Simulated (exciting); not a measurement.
# InTe (Fm-3m) in exciting: single point with LDA

Aim: the single point of InTe with LDA.

Everything below comes from runs of exciting sodium. Logs are shortened: lines on timing, memory, paths and dates and some standing lists are left out, and cuts for length are marked.

**1. The structure**

The structure is cubic, space group Fm-3m (No. 225). Conventional cell: a = 6.160 Å, b = 6.160 Å, c = 6.160 Å, α = 90.00°, β = 90.00°, γ = 90.00°. Te (site symmetry m-3m) has 6 In at 3.08 Å as nearest neighbours. In (site symmetry m-3m) is surrounded by 6 Te at 3.08 Å.

**2. Single point, LDA**

File input.xml:

```xml
<input>
  <title>InTe</title>
  <structure speciespath="./" tshift="false">
    <crystal scale="1">
      <basevect>8.231227045033 0.000000000000 0.000000000000</basevect>
      <basevect>4.115613522517 7.128451725393 0.000000000000</basevect>
      <basevect>4.115613522517 2.376150575068 6.720768739136</basevect>
    </crystal>
    <species speciesfile="Te.xml" rmt="2.3">
      <atom coord="0.500000000000 0.500000000000 0.500000000000"/>
    </species>
    <species speciesfile="In.xml" rmt="2.3">
      <atom coord="0.000000000000 0.000000000000 0.000000000000"/>
    </species>
  </structure>
  <groundstate do="fromscratch" ngridk="8 8 8" rgkmax="9" gmaxvr="14" lmaxapw="10" lmaxmat="10" lmaxvr="8" xctype="LDA_PW" stype="Gaussian" swidth="0.00367493" nempty="10" ValenceRelativity="iora*" epsengy="1e-05" epspot="1e-05" maxscl="60" tforce="true" outputlevel="normal"/>
</input>
```

Potentials or basis: all-electron LAPW+lo, shipped species files, valence relativity iora*.

Command:

```sh
$ OMP_NUM_THREADS=1 exciting_smp
```

INFO.OUT:

```text
================================================================================
EXCITING SODIUM started
[... 10 lines left out ...]

 Lattice vectors (cartesian) :
      8.2312270450      0.0000000000      0.0000000000
      4.1156135225      7.1284517254      0.0000000000
      4.1156135225      2.3761505751      6.7207687391

 Reciprocal lattice vectors (cartesian) :
      0.7633351957     -0.4407117807     -0.3116302887
      0.0000000000      0.8814235614     -0.3116302887
      0.0000000000      0.0000000000      0.9348908661

 Unit cell volume                           :     394.3471855863
 Brillouin zone volume                      :       0.6290147933

 Species :    1 (Te)
     parameters loaded from                 :    Te.xml
     name                                   :    tellurium
     nuclear charge                         :     -52.00000000
     electronic charge                      :      52.00000000
     atomic mass                            :  232600.57070000
     muffin-tin radius                      :       2.30000000
     # of radial points in muffin-tin       :     400

     atomic positions (lattice) :
       1 :   0.50000000  0.50000000  0.50000000

 Species :    2 (In)
     parameters loaded from                 :    In.xml
     name                                   :    indium
     nuclear charge                         :     -49.00000000
     electronic charge                      :      49.00000000
     atomic mass                            :  209300.41010000
     muffin-tin radius                      :       2.30000000
     # of radial points in muffin-tin       :     400

     atomic positions (lattice) :
       1 :   0.00000000  0.00000000  0.00000000

 Total number of atoms per unit cell        :       2

 Spin treatment                             :    spin-unpolarised

 Number of Bravais lattice symmetries       :      48
 Number of crystal symmetries               :      48

 k-point grid                               :       8    8    8
 Total number of k-points                   :      29
 k-point set is reduced with crystal symmetries

 R^MT_min * |G+k|_max (rgkmax)              :       9.00000000
 Species with R^MT_min                      :       1 (Te)
 Maximum |G+k| for APW functions            :       3.91304348
 Maximum |G| for potential and density      :      14.00000000

 G-vector grid sizes                        :      40    40    40
 Total number of G-vectors                  :   18197

 Maximum angular momentum used for
     APW functions                          :      10
     computing H and O matrix elements      :      10
     potential and density                  :       8
     inner part of muffin-tin               :       2

 Total nuclear charge                       :    -101.00000000
 Total electronic charge                    :     101.00000000
 Total core charge                          :      66.00000000
 Total valence charge                       :      35.00000000

 Number of empty states                     :      10
 Total number of valence states             :      28

 Maximum Hamiltonian size                   :     446
 Maximum number of plane-waves              :     415
 Total number of local-orbitals             :      31

 Exchange-correlation type                  :       3
     Perdew-Wang, Phys. Rev. B 45, 13244 (1992)

 Smearing scheme                            :    Gaussian
 Smearing width                             :       0.00367493

 Using multisecant Broyden potential mixing
[... 16 lines left out ...]
+ SCF iteration number :    1                                                  +
++++++++++++++++++++++++++++++++++++++++++++++++++++++++++++++++++++++++++++++++
 Total energy                               :    -12665.36806503
 _______________________________________________________________
 Fermi energy                               :         0.23121039
 Kinetic energy                             :     13356.05248732
 Coulomb energy                             :    -25696.20222810
 Exchange energy                            :      -315.53789228
 Correlation energy                         :        -9.68043197

 DOS at Fermi energy (states/Ha/cell)       :        41.28421616

 Electron charges :
     core                                   :        66.00000000
     core leakage                           :         0.00290384
     valence                                :        35.00000000
     interstitial                           :         5.31867898
     charge in muffin-tin spheres :
                  atom     1    Te          :        49.09531811
                  atom     2    In          :        46.58600290
     total charge in muffin-tins            :        95.68132102
     total charge                           :       101.00000000

++++++++++++++++++++++++++++++++++++++++++++++++++++++++++++++++++++++++++++++++
+ SCF iteration number :    2                                                  +
++++++++++++++++++++++++++++++++++++++++++++++++++++++++++++++++++++++++++++++++
 Total energy                               :    -12667.30832737
 _______________________________________________________________
 Fermi energy                               :         0.22946554
 Kinetic energy                             :     13354.97767365
 Coulomb energy                             :    -25697.02817954
 Exchange energy                            :      -315.57661067
 Correlation energy                         :        -9.68121080

 DOS at Fermi energy (states/Ha/cell)       :        39.21479955

 Electron charges :
     core                                   :        66.00000000
     core leakage                           :         0.00289280
     valence                                :        35.00000000
     interstitial                           :         5.31799268
     charge in muffin-tin spheres :
                  atom     1    Te          :        49.05961936
                  atom     2    In          :        46.62238797
     total charge in muffin-tins            :        95.68200732
     total charge                           :       101.00000000
[... 325 lines left out ...]
++++++++++++++++++++++++++++++++++++++++++++++++++++++++++++++++++++++++++++++++
+ SCF iteration number :   14                                                  +
++++++++++++++++++++++++++++++++++++++++++++++++++++++++++++++++++++++++++++++++
 Total energy                               :    -12669.40937186
 _______________________________________________________________
 Fermi energy                               :         0.22489067
 Kinetic energy                             :     13353.59910959
 Coulomb energy                             :    -25697.71742442
 Exchange energy                            :      -315.60911318
 Correlation energy                         :        -9.68194385

 DOS at Fermi energy (states/Ha/cell)       :        37.57984145

 Electron charges :
     core                                   :        66.00000000
     core leakage                           :         0.00287213
     valence                                :        35.00000000
     interstitial                           :         5.31026710
     charge in muffin-tin spheres :
                  atom     1    Te          :        49.03689865
                  atom     2    In          :        46.65283425
     total charge in muffin-tins            :        95.68973290
     total charge                           :       101.00000000

 RMS change in effective potential (target) :  0.472630E-09  ( 0.100000E-04)
 Absolute change in total energy   (target) :  0.228260E-06  ( 0.100000E-04)
 Charge distance                   (target) :  0.124141E-09  ( 0.100000E-04)
 Abs. change in max-nonIBS-force   (target) :   0.00000      ( 0.500000E-04)

++++++++++++++++++++++++++++++++++++++++++++++++++++++++++++++++++++++++++++++++
| Convergency criteria checked for the last 2 iterations                       +
| Convergence targets achieved. Performing final SCF iteration                 +
++++++++++++++++++++++++++++++++++++++++++++++++++++++++++++++++++++++++++++++++
 Total energy                               :    -12669.40937233
 _______________________________________________________________
 Fermi energy                               :         0.22489067
 Kinetic energy                             :     13353.59910944
 Coulomb energy                             :    -25697.71742472
 Exchange energy                            :      -315.60911320
 Correlation energy                         :        -9.68194385

 DOS at Fermi energy (states/Ha/cell)       :        37.57984181

 Electron charges :
     core                                   :        66.00000000
     core leakage                           :         0.00287213
     valence                                :        35.00000000
     interstitial                           :         5.31026710
     charge in muffin-tin spheres :
                  atom     1    Te          :        49.03689865
                  atom     2    In          :        46.65283425
     total charge in muffin-tins            :        95.68973290
     total charge                           :       101.00000000

++++++++++++++++++++++++++++++++++++++++++++++++++++++++++++++++++++++++++++++++
+ Self-consistent loop stopped                                                 +
++++++++++++++++++++++++++++++++++++++++++++++++++++++++++++++++++++++++++++++++
 STATE.OUT is written

--------------------------------------------------------------------------------
- Writing atomic positions and forces                                          -
--------------------------------------------------------------------------------

 Atomic positions (lattice) :
 atom     1  Te  :     0.50000000    0.50000000    0.50000000
 atom     2  In  :     0.00000000    0.00000000    0.00000000

 Total atomic forces including IBS (cartesian) :
 atom     1  Te  :    -0.00000000    0.00000000    0.00000000
 atom     2  In  :     0.00000000   -0.00000000   -0.00000000

 Atomic force components including IBS (cartesian) :
 atom     1  Te  :    -0.00000000   -0.00000000    0.00000000   HF force
                 :    -0.00000000   -0.00000000   -0.00000000   core correction
                 :    -0.00000000   -0.00000000    0.00000000   IBS correction
 atom     2  In  :     0.00000000    0.00000000   -0.00000000   HF force
                 :     0.00000000    0.00000000    0.00000000   core correction
                 :     0.00000000    0.00000000   -0.00000000   IBS correction

********************************************************************************
[... 7 lines left out ...]
| EXCITING SODIUM stopped                                                      =
================================================================================
```

Run time: 1.9 min. Hardware: 1 thread of Arm Neoverse V2, shared host; peak memory 0.15 GiB.

What came out:

```yaml
Free_energy: -344752.1988 eV
Band_gap_on_the_k_mesh: none (metal or under the smearing width)
All_electrons_inside_the_program's_atomic_spheres: Te 49.04; In 46.65 (radii Te 2.3, In 2.3 bohr)
Density_of_states_at_the_Fermi_level: 1.38 states/eV per cell
```

Caveat: the log's total energy holds no entropy term; the free energy is that total less TS from the occupations. Spin-orbit coupling is left out, which matters for the levels of Te.
